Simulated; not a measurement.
Computed with an electronic-structure code, DFT PBE, scalar-relativistic, plane waves, PAW. All cells share a 420 eV cutoff and Γ-centred k meshes spaced at most about 0.3 Å⁻¹ (about 0.25 or finer for metals, 2π included). Collinear spin in cells that started with moments and kept them past the coarse steps, no spin elsewhere.

All energies are static (0 K, no zero-point motion).

Two forms of CrWN₂ were relaxed alike.

A. (site moments Cr 2.0 μB)

```
Cr W N
1.0
     1.44996    0.83714    5.28113
    -1.44996    0.83714    5.28113
     0.00000   -1.67427    5.28113
Cr W N
1 1 2
Direct
  0.16704 0.16704 0.16704
  0.00077 0.00077 0.00077
  0.58344 0.58344 0.58344
  0.75394 0.75394 0.75394
```

B. (site moments under 0.1 μB)

```
Cr W N
1.0
     2.80166    0.00000    0.00000
    -1.40083    2.42631    0.00000
     0.00000    0.00000    5.43740
Cr W N
1 1 2
Direct
  0.00000 0.00000 0.50000
  0.00000 0.00000 0.00000
  0.33333 0.66667 0.73331
  0.66667 0.33333 0.26669
```

Question: Which form is favoured at zero pressure, and by what margin per atom?

Answer: B is lower, by 32 meV/atom. A has space group R3m (No. 160), 9.6 Å³/atom and no gap on its mesh; B has space group P-3m1 (No. 164), 9.2 Å³/atom and no gap. Their magnetic states differ too. The denser one is the lower, and pressure would at first widen the difference. In A, around Cr lie 6 N at 2.10–2.13 Å, 1 W at 2.63 Å, 6 Cr at 2.90 Å and 3 W at 3.13 Å; W has 6 N at 2.14–2.16 Å, 1 Cr at 2.63 Å, 6 W at 2.90 Å and 3 Cr at 3.13 Å; N on its first site has 3 Cr at 2.13 Å and 3 W at 2.14 Å; 1 more site not described. In B, Cr has 6 N at 2.06 Å and 2 W at 2.72 Å; W has 6 N at 2.17 Å, 2 Cr at 2.72 Å and 6 W at 2.80 Å; around N lie 3 Cr at 2.06 Å and 3 W at 2.17 Å. Origin: A is a Materials Project cell, relaxed; B was invented.

These runs have no spin–orbit coupling, which can matter for W. Another magnetic order may lie lower. Cells relaxed within their symmetry can be saddle points.

Time and hardware: of two of the runs behind this (PBE cell relaxation; inputs of 4 atoms), the shorter took 3.4 min of wall time and the longer 28 min, on one thread of Arm Neoverse V2. Launch command: `dft run input.yaml --threads 1 --pin off --max-ram 2560MiB --backend cpu --events-out ev --progress --plain --runs-dir out`. The hosts were shared, so the times are rough. The program was a development build.
